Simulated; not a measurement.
Starting structure of a cell relaxation (symmetry kept):

```
Na S Au
1.0
     3.85950    2.22829    5.58432
    -3.85950    2.22829    5.58432
     0.00000   -4.45657    5.58432
Na S Au
6 4 2
Direct
  0.96619 0.53381 0.25000
  0.25000 0.96619 0.53381
  0.53381 0.25000 0.96619
  0.03381 0.46619 0.75000
  0.75000 0.03381 0.46619
  0.46619 0.75000 0.03381
  0.13850 0.13850 0.13850
  0.36150 0.36150 0.36150
  0.86150 0.86150 0.86150
  0.63850 0.63850 0.63850
  0.00000 0.00000 0.00000
  0.50000 0.50000 0.50000
```

Level of theory: DFT PBE, scalar-relativistic, plane waves, PAW.

Plane waves to 420 eV, a k mesh through Γ of 6×6×6 on the computed 12-atom cell and Gaussian smearing (0.02 eV); no spin polarisation.

Q: What does it relax to?

A: The volume is unchanged to within 0.01 Å³/atom to 24.01 Å³/atom, and the energy changes by under 0.1 meV/atom. Final structure:
```
Na S Au
1.0
     3.85950    2.22829    5.58432
    -3.85950    2.22829    5.58432
     0.00000   -4.45657    5.58432
Na S Au
6 4 2
Direct
  0.96619 0.53381 0.25000
  0.25000 0.96619 0.53381
  0.53381 0.25000 0.96619
  0.03381 0.46619 0.75000
  0.75000 0.03381 0.46619
  0.46619 0.75000 0.03381
  0.13850 0.13850 0.13850
  0.36150 0.36150 0.36150
  0.86150 0.86150 0.86150
  0.63850 0.63850 0.63850
  0.00000 0.00000 0.00000
  0.50000 0.50000 0.50000
```

Spin–orbit coupling is left out, which can shift energies with elements as heavy as these.

Cost: 1 run of about 1.3 core-minutes, on Arm Neoverse V2 (shared hosts).